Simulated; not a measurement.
## A series in volume scale on Re

All results are calculated. Periodic Kohn-Sham DFT of a crystal at fixed atoms, scaled to volume_scale times the given cell; pressure positive in compression, energy less spherical unpolarised free atoms, largest_vzz the field gradient of largest size among the nuclei.

The cell before it is scaled or strained (space group R-3m, No. 166):
```
CELL_PARAMETERS angstrom
1.38390 0.79900 6.69860
-1.38390 0.79900 6.69860
0.00000 -1.59800 6.69860
ATOMIC_POSITIONS crystal
Re 0.00000 0.00000 0.00000
Re 0.22217 0.22217 0.22217
Re 0.77783 0.77783 0.77783
```

Settings of every row: method all-electron LAPW; functional PBE; relativity scalar; k mesh 15x15x15; filling fermi-dirac; smearing width 0.05 eV; basis error target 0.5 meV/atom; nucleus gaussian.

Atom start moment: 0 on all atoms.

Limits: no spin-orbit coupling on heavy atoms; the cell comes from a prototype or a list of computed structures and needn't be the stable phase.

```csv
row,volume scale,V (Å³/atom),energy less free atoms (eV/atom),pressure (GPa)
1,0.94,13.925,-11.4402,30.547
2,0.96,14.221,-11.4874,20.609
3,0.98,14.517,-11.5171,11.682
4,0.99,14.666,-11.526,7.566
5,1,14.814,-11.5311,3.665
6,1.01,14.962,-11.5328,-0.032
7,1.02,15.11,?,?
8,1.04,15.406,-11.5185,-9.993
9,1.06,15.703,-11.4946,-15.784
```

Question: what energy less free atoms and pressure should row 7 give?

Worked fit of energy less free atoms. Take u = (V_r/V)^(2/3) − 1 with V_r = 14.74 Å³ an atom, which is twice the finite (Eulerian) strain; such expansions in the strain, on which the Birch-Murnaghan equation of state is built, carry the rest volume and the bulk modulus. The shown rows have u = 0.03865, 0.02418, 0.01021, 0.00336, -0.00333, -0.00992, -0.02903, -0.04131. Least squares give energy less free atoms = −11.52901 + 0.7664 × u + 39.188 × u² + 11.3 × u³ eV/atom; a parabola predicts inner rows, each left out in turn, worse (root mean square 0.00017 against 2.9e-05 eV/atom). All shown rows lie on it to the printed digit. Its lowest point lies at u = -0.0098, or V = 14.96 Å³ an atom, and the curvature there gives the bulk modulus at fixed shape and fractions, B = (4/9)(1 + u)² E″(u)/V = 363 GPa. Letting shape and atoms relax would as a rule lower it, by much in layered, chain or molecular crystals. The withheld row has u = -0.01639, so the fit gives −11.52901 + 0.7664 × (-0.01639) + 39.188 × (-0.01639)² + 11.3 × (-0.01639)³ = -11.5311 eV/atom.

The calculation gave -11.5311 eV/atom. The fit meets it to the printed digit.

Worked fit of pressure. Take u = (V_r/V)^(2/3) − 1 with V_r = 14.74 Å³ an atom, which is twice the finite (Eulerian) strain; such expansions in the strain, on which the Birch-Murnaghan equation of state is built, carry the rest volume and the bulk modulus. The shown rows have u = 0.03865, 0.02418, 0.01021, 0.00336, -0.00333, -0.00992, -0.02903, -0.04131. Least squares give pressure = 5.5814 + 583.381 × u + 1607.99 × u² GPa; a straight line predicts inner rows, each left out in turn, worse (root mean square 0.84 against 0.019 GPa). The rows lie off it by 0.016, -0.019, -0.023, 0.006, 0.008, 0.016, 0.006, -0.010 (root mean square 0.014 GPa). The pressure vanishes at u = -0.0098, or V = 14.96 Å³ an atom, and there the bulk modulus at fixed shape and fractions is B = −V dP/dV = (2/3)(1 + u) dP/du = 364 GPa. Letting shape and atoms relax would as a rule lower it, by much in layered, chain or molecular crystals. The withheld row has u = -0.01639, so the fit gives 5.5814 + 583.381 × (-0.01639) + 1607.99 × (-0.01639)² = -3.548 GPa.

The calculation gave -3.533 GPa. The fit lies 0.015 GPa (0.032 % of the column's range) below it; its largest miss of a shown row is 0.023 GPa.

Time and hardware: 9 timed runs behind this (inputs of 3 atoms) took 5.6 to 10 min of wall time each (median 6.3 min), on one thread of Intel Xeon Platinum 8375C (Ice Lake) or Intel Xeon Platinum 8488C (Sapphire Rapids). Launch command: `dft run input.yaml --threads 1 --pin off --max-ram 6144MiB --backend cpu --events-out ev --progress --plain --runs-dir out`. The hosts were shared, and the program was a development build.
